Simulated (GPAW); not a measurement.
# CaCo2As2 (I4/mmm) in GPAW: a series of runs

The runs below take CaCo2As2 through single point, with PBEsol.

Everything below comes from runs of GPAW 26.7.0. Logs are shortened: lines on timing, memory, paths and dates and some standing lists are left out, and cuts for length are marked. The log counts tension as positive stress, the text compression.

**1. The structure**

Symmetry: I4/mmm, No. 139, tetragonal system. The conventional cell has a = 4.009 Å, b = 4.009 Å, c = 10.094 Å, α = 90.00°, β = 90.00°, γ = 90.00°. Around As (site symmetry 4mm) lie 4 Co at 2.31 Å. Around Co (site symmetry -4m2) lie 4 As at 2.31 Å. Ca (site symmetry 4/mmm) has 8 As at 3.15 Å and 8 Co at 3.22 Å as nearest neighbours.

The cell is a database's computed one.

**2. Single point, PBEsol**

run.py

```python
from ase.dft.bandgap import bandgap
from ase.io import read, write
from ase.units import GPa
from gpaw import GPAW, PW, setup_paths

setup_paths.insert(0, '.')

atoms = read('POSCAR')

calc = GPAW(mode=PW(600),
            xc='PBEsol',
            kpts={'size': (7, 7, 7), 'gamma': True},
            occupations={'name': 'fermi-dirac', 'width': 0.05},
            nbands=36,
            convergence={'density': 1e-05, 'energy': 1e-05},
            maxiter=150,
            txt='gpaw.txt')
atoms.calc = calc
energy = atoms.get_potential_energy()
forces = atoms.get_forces()
stress = atoms.get_stress()
calc.write('gs.gpw')
write('result.traj', atoms)
print(f'Energy: {energy:.6f} eV')
print('Forces (eV/A):')
print(forces.round(4))
print('Stress (GPa):', (stress / GPa).round(3))
print('Fermi level:', round(calc.get_fermi_level(), 4), 'eV')
print(f'Gap: {bandgap(calc)[0]:.4f} eV, direct: {bandgap(calc, direct=True)[0]:.4f} eV')
```

POSCAR

```
CaCo2As2
1.0
   -2.0043614094      2.0043614094      5.0470084001
    2.0043614094     -2.0043614094      5.0470084001
    2.0043614094      2.0043614094     -5.0470084001
As Co Ca
2 2 1
Direct
    0.6365161600      0.6365161600      0.0000000000
    0.3634838400      0.3634838400      0.0000000000
    0.2500000000      0.7500000000      0.5000000000
    0.7500000000      0.2500000000      0.5000000000
    0.0000000000      0.0000000000      0.0000000000
```

Potentials or basis: PAW data sets generated in the run's folder for this functional, pw.

The run is started by

```bash
$ gpaw-setup -f PBEsol As Ca Co
$ OMP_NUM_THREADS=1 python run.py
```

gpaw.txt:

```text
__  _  _
 | _ |_)|_||  |
 |__||  | ||/\| - 26.7.0

Input parameters:
  mode=PW(ecut=600.0),
  convergence={'density': 1e-05, 'energy': 1e-05},
  kpts=MonkhorstPack(size=(7, 7, 7), gamma=True),
  maxiter=150,
  nbands=36,
  occupations=Occupations(name='fermi-dirac', width=0.05),
  xc=XC(name='PBEsol')

Diagonalizing LCAO Hamiltonian
Converting LCAO to pw mode

       As

       AsCo
            Co

       Ca

Atoms  # Å, Bohr magnetons
|   | symbol |         x |         y |        z |    initial magnetic moments |
|---|--------|-----------|-----------|----------|-----------------------------|
| 0 |     As |  0.000000 | -0.000000 | 6.425005 | ( 0.0000,  0.0000,  0.0000) |
| 1 |     As |  0.000000 | -0.000000 | 3.669012 | ( 0.0000,  0.0000,  0.0000) |
| 2 |     Co |  2.004361 |  0.000000 | 2.523504 | ( 0.0000,  0.0000,  0.0000) |
| 3 |     Co | -0.000000 |  2.004361 | 2.523504 | ( 0.0000,  0.0000,  0.0000) |
| 4 |     Ca |  0.000000 |  0.000000 | 0.000000 | ( 0.0000,  0.0000,  0.0000) |

Unit cell  # Å
| periodic |         x |         y |         z |  lengths |     angles |
|----------|-----------|-----------|-----------|----------|------------|
|      yes | -2.004361 |  2.004361 |  5.047008 | 5.788542 | 139.482103 |
|      yes |  2.004361 | -2.004361 |  5.047008 | 5.788542 | 139.482103 |
|      yes |  2.004361 |  2.004361 | -5.047008 | 5.788542 |  58.640502 |

Number of symmetries: 16
Symmetry operations  # r_c * U_cc + t_c -> r_c
|    | kind |            matrix            |
|----|------|------------------------------|
|  0 |  σ   |  1, 1, 1,  0, 0,-1,  0,-1, 0 |
|  1 |  C4  |  1, 1, 1,  0, 0,-1, -1, 0, 0 |
|  2 |  E   |  1, 0, 0,  0, 1, 0,  0, 0, 1 |
|  3 |  σ   |  1, 0, 0,  0, 1, 0, -1,-1,-1 |
|  4 |  σ   |  0, 1, 0,  1, 0, 0,  0, 0, 1 |
|  5 |  C2  |  0, 1, 0,  1, 0, 0, -1,-1,-1 |
|  6 |  C2  |  0, 0, 1, -1,-1,-1,  1, 0, 0 |
|  7 |  S4  |  0, 0, 1, -1,-1,-1,  0, 1, 0 |
|  8 |  C4  |  0, 0,-1,  1, 1, 1,  0,-1, 0 |
|  9 |  σ   |  0, 0,-1,  1, 1, 1, -1, 0, 0 |
| 10 |  σ   |  0,-1, 0, -1, 0, 0,  1, 1, 1 |
| 11 |  C2  |  0,-1, 0, -1, 0, 0,  0, 0,-1 |
| 12 |  C2  | -1, 0, 0,  0,-1, 0,  1, 1, 1 |
| 13 |  i   | -1, 0, 0,  0,-1, 0,  0, 0,-1 |
| 14 |  S4  | -1,-1,-1,  0, 0, 1,  1, 0, 0 |
| 15 |  C2  | -1,-1,-1,  0, 0, 1,  0, 1, 0 |

BZ-sampling:
  Number of BZ points: 343
  Number of IBZ points: 40

  Monkhorst-Pack size: [7, 7, 7]
  Monkhorst-Pack shift: [0, 0, 0]

K-points  # in reciprocal-cell coordinates
|     |                                coordinates |     weight |
|-----|--------------------------------------------|------------|
|   0 | (  0.00000000,   0.00000000,   0.00000000) | 0.00291545 |
|   1 | (  0.14285714,  -0.14285714,   0.00000000) | 0.01166181 |
|   2 | (  0.14285714,  -0.14285714,   0.14285714) | 0.01166181 |
|   3 | (  0.14285714,   0.00000000,   0.00000000) | 0.02332362 |
|   4 | (  0.14285714,   0.14285714,  -0.14285714) | 0.00583090 |
|   5 | (  0.28571429,  -0.28571429,   0.00000000) | 0.01166181 |
|   6 | (  0.28571429,  -0.28571429,   0.14285714) | 0.02332362 |
|   7 | (  0.28571429,  -0.28571429,   0.28571429) | 0.01166181 |
|   8 | (  0.28571429,  -0.14285714,   0.00000000) | 0.04664723 |
|   9 | (  0.28571429,  -0.14285714,   0.14285714) | 0.02332362 |
| ... |                                            |            |
|  39 | (  0.42857143,   0.42857143,   0.42857143) | 0.02332362 |

Plane wave coefficients: 2729
Cutoff: 600.0 eV

Spin-components: 1 (collinear spins)
Bands:           36
Projectors:      27
Spin-degeneracy: 2
Datatype:        complex128

Parallelization:
  kpt:    1
  domain: 1
  band:   1

Density:
  Valence electrons: 38.0
  Components: 1
  Grid points: [35 35 35]
  Charge: 0.0  # |e|

Potential:
  Grid points: [35 35 35]

species:
  As:
    name:    Arsenic
    Z:       33.0
    valence: 5
    core:    28
    charge:  0.0  # [|e|]
    compensation charges:
      type: gauss
      rc: 0.33  # [Å]
      lmax: 2
    cutoffs:
      filter: 1.87  # [Å]
      core: 2.96  # [Å]
    projectors
    | kind |    occ | energy [eV] | rcut [Å] |
    |------|--------|-------------|----------|
    |   4s |  2.000 |     -14.495 |    1.058 |
    |   4p |  3.000 |      -5.197 |    1.058 |
    |    s |        |      12.716 |    1.058 |
    |    p |        |      22.014 |    1.058 |
    |    d |        |       0.000 |    1.058 |

    Using partial waves for As as LCAO basis

  Co:
    name:    Cobalt
    Z:       27.0
    valence: 9
    core:    18
    charge:  0.0  # [|e|]
    compensation charges:
      type: gauss
      rc: 0.32  # [Å]
      lmax: 2
    cutoffs:
      filter: 1.87  # [Å]
      core: 2.55  # [Å]
    projectors
    | kind |    occ | energy [eV] | rcut [Å] |
    |------|--------|-------------|----------|
    |   4s |  2.000 |      -5.488 |    1.005 |
    |   4p |  0.000 |      -1.248 |    1.058 |
    |   3d |  7.000 |      -8.230 |    1.005 |
    |    s |        |      21.723 |    1.005 |
    |    p |        |      25.963 |    1.058 |
    |    d |        |      18.981 |    1.005 |

    Using partial waves for Co as LCAO basis

  Ca:
    name:    Calcium
    Z:       20.0
    valence: 10
    core:    10
    charge:  0.0  # [|e|]
    compensation charges:
      type: gauss
      rc: 0.37  # [Å]
      lmax: 2
    cutoffs:
      filter: 2.10  # [Å]
      core: 1.17  # [Å]
    projectors
    | kind |    occ | energy [eV] | rcut [Å] |
    |------|--------|-------------|----------|
    |   3s |  2.000 |     -46.952 |    1.175 |
    |   4s |  2.000 |      -3.764 |    1.175 |
    |   3p |  6.000 |     -27.950 |    1.154 |
    |    p |        |      -0.738 |    1.154 |
    |    d |        |       0.000 |    0.937 |

    Using partial waves for Ca as LCAO basis

Reference energy: -217144.159721  # eV

eigensolver:
  PPCG
  Converge bands: occupied
  niter=2

density mixing:
  MSR1-Mixer
  Pratt-step length: 0.05
  Maximum mixing coefficient: 0.75
  Old densities: 10
  SVD Regularization: 0.005
  Good broyden scale: 1.0
  Trust region scale: 1.0
  Backstep threshold: 4.0
  History deletion threshold: 6.0
  Fourier metric: weight=20.0, sigma=0.015

occupation numbers:
  Fermi-Dirac:
    width: 0.0500  # eV

poisson solver:
  ecut: 4800.0  # eV

xc functional:
  name: PBEsol with 2 nearest neighbor stencil

convergence criteria:
[... 6 lines left out ...]
|iter     | |      energy | eigst |  dens |
|---------|-|-------------|-------|-------|
|iter:   1| |  -35.267454 | +0.51 |       |
|iter:   2| |  -34.059695 | -1.13 | -0.96 |
|iter:   3| |  -33.519548 | -1.81 | -1.17 |
|iter:   4| |  -33.467456 | -2.97 | -1.48 |
|iter:   5| |  -33.434761 | -2.76 | -1.61 |
|iter:   6| |  -33.436079 | -3.62 | -1.99 |
|iter:   7| |  -33.436847 | -4.07 | -2.28 |
|iter:   8| |  -33.436849 | -5.25 | -2.93 |
|iter:   9| |  -33.436823c| -6.25 | -3.53 |
|iter:  10| |  -33.436822c| -7.34 | -4.30 |
|iter:  11| |  -33.436822c| -7.99c| -4.83 |
|iter:  12| |  -33.436822c| -8.41c| -5.46c|

Converged in 12 steps
Energy contributions relative to reference atoms: (reference = -217144.159721)

Energy contributions:
  Kinetic:          52.710053
  Coulomb:         -41.686428
  Zero:             -0.767234
  External:          0.000000
  Xc:              -43.667622
  Entropy:          -0.051181
  Spinorbit:         0.000000
  ----------------------------
  Free energy:     -33.462412
  Extrapolated:    -33.436822

dipole moment: (-6.637399, -6.637399, -16.713059)  # |e|*Ang

Fermi level: 8.790
Eigenvalues  # (at kpt = [0.000, 0.000, 0.000])
| band index |      eig [eV] | occ [0-2] |
|------------|---------------|-----------|
|          0 |       -31.925 |     2.000 |
|        ... |               |           |
|         11 |         5.490 |     2.000 |
|         12 |         5.972 |     2.000 |
|         13 |         7.529 |     2.000 |
|         14 |         7.604 |     2.000 |
|         15 |         7.855 |     2.000 |
|         16 |         7.956 |     2.000 |
|         17 |         7.956 |     2.000 |
|         18 |         8.490 |     1.995 |
|         19 |         9.403 |     0.000 |
|         20 |        10.284 |     0.000 |
|         21 |        10.284 |     0.000 |
|         22 |        11.430 |     0.000 |
|         23 |        12.458 |     0.000 |
|         24 |        12.527 |     0.000 |
|         25 |        12.789 |     0.000 |
|         26 |        13.239 |     0.000 |
|        ... |               |           |
|         35 |        20.186 |     0.000 |

No gap
No difference between direct/indirect transitions

Forces  # eV/Ang
|        x |        y |        z |
|----------|----------|----------|
|  0.00000 |  0.00000 | -0.19031 |  # As   0
| -0.00000 |  0.00000 |  0.19031 |  # As   1
| -0.00000 |  0.00000 |  0.00000 |  # Co   2
|  0.00000 | -0.00000 | -0.00000 |  # Co   3
|  0.00000 |  0.00000 |  0.00000 |  # Ca   4

Stress tensor  # eV/Ang^3
|         x |        y |         z |
|-----------|----------|-----------|
|  0.019952 | 0.000000 | -0.000000 |
|  0.000000 | 0.019952 |  0.000000 |
| -0.000000 | 0.000000 |  0.008403 |

# Writing to gs.gpw (mode='')
```

It took 2.4 min on 1 thread of Arm Neoverse V2, shared host; peak memory 0.29 GiB.

What came out:

```yaml
Free_energy: -33.4624 eV
Pressure: -2.6 GPa
Largest_force: 0.190 eV/Å
Band_gap_on_the_k_mesh: none (metal or under the smearing width)
```

Forces on the atoms (eV/Å):
```
As   0.000  0.000 -0.190
As   0.000  0.000  0.190
Co   0.000  0.000  0.000
Co   0.000  0.000  0.000
Ca   0.000  0.000  0.000
```

Stress tensor (GPa, compression positive):
```
-3.20  0.00  0.00
 0.00 -3.20  0.00
 0.00  0.00 -1.35
```

Levels at points of the mesh, in eV from the Fermi level:
```
           k point  band 17  band 18  band 19  band 20  band 21  band 22
(0.00, 0.00, 0.00)    -0.83    -0.83    -0.30     0.61     1.49     1.49
```

Spin polarisation is off, so any magnetic state and its effect on volume and gap are missing.

**3. Single point, PBEsol, collinear spin, ferromagnetic start**

Changes to run.py since step 2:

```diff
@@ -1,5 +1,7 @@
+from ase import Atoms
 from ase.dft.bandgap import bandgap
-from ase.io import read, write
-from ase.units import GPa
+from ase.io import write
+from ase.units import Bohr, GPa
 from gpaw import GPAW, PW, setup_paths
+from gpaw.elf import elf_from_dft_calculation
 
@@ -7,3 +9,13 @@
 
-atoms = read('POSCAR')
+atoms = Atoms(['As', 'As', 'Co', 'Co', 'Ca'],
+              cell=[[-2.0043614094, 2.0043614094, 5.0470084001],
+                    [2.0043614094, -2.0043614094, 5.0470084001],
+                    [2.0043614094, 2.0043614094, -5.0470084001]],
+              scaled_positions=[[0.63651616, 0.63651616, 0.0],
+                                [0.36348384, 0.36348384, 0.0],
+                                [0.25, 0.75, 0.5],
+                                [0.75, 0.25, 0.5],
+                                [0.0, 0.0, 0.0]],
+              pbc=True)
+atoms.set_initial_magnetic_moments([0.0, 0.0, 2.0, 2.0, 0.0])
 
@@ -27,3 +39,10 @@
 print('Stress (GPa):', (stress / GPa).round(3))
+print('Moments:', calc.get_magnetic_moments().round(3))
 print('Fermi level:', round(calc.get_fermi_level(), 4), 'eV')
 print(f'Gap: {bandgap(calc)[0]:.4f} eV, direct: {bandgap(calc, direct=True)[0]:.4f} eV')
+
+# fields on the real-space grid
+write('density.cube', atoms, data=calc.get_pseudo_density() * Bohr**3)
+write('potential.cube', atoms, data=calc.get_electrostatic_potential())
+write('spin.cube', atoms, data=(calc.get_pseudo_density(spin=0) - calc.get_pseudo_density(spin=1)) * Bohr**3)
+write('elf.cube', atoms, data=elf_from_dft_calculation(calc).data)
```

Potentials or basis: PAW data sets generated in the run's folder for this functional, pw.

The run is started by

```bash
$ gpaw-setup -f PBEsol As Ca Co
$ OMP_NUM_THREADS=1 python run.py
```

It took 5.5 min on 1 thread of Arm Neoverse V2, shared host; peak memory 0.39 GiB.

Results (log left out):

| Quantity | Value |
| --- | --- |
| Free energy | -33.5442 eV |
| Pressure | -2.0 GPa |
| Largest force | 0.235 eV/Å |
| Band gap on the k mesh | none (metal or under the smearing width) |
| Net moment | 1.32 μB per cell |
| Site moments | As +0.00; Co +0.65; Ca +0.00 μB |

Forces on the atoms (eV/Å):
```
As   0.000  0.000 -0.235
As   0.000  0.000  0.235
Co   0.000  0.000  0.000
Co   0.000  0.000  0.000
Ca   0.000  0.000  0.000
```

Stress tensor (GPa, compression positive):
```
-2.41  0.00  0.00
 0.00 -2.41  0.00
 0.00  0.00 -1.22
```

Levels at points of the mesh, in eV from the Fermi level:
Spin up:
```csv
k point,band 16,band 17,band 18,band 19,band 20,band 21,band 22,band 23
"(0.00, 0.00, 0.00)",-1.22,-1.06,-1.06,-0.95,0.63,1.34,1.34,2.62
```
Spin down:
| k point | band 15 | band 16 | band 17 | band 18 | band 19 | band 20 | band 21 | band 22 |
| --- | --- | --- | --- | --- | --- | --- | --- | --- |
| (0.00, 0.00, 0.00) | -0.94 | -0.79 | -0.64 | -0.64 | 0.21 | 0.65 | 1.65 | 1.65 |
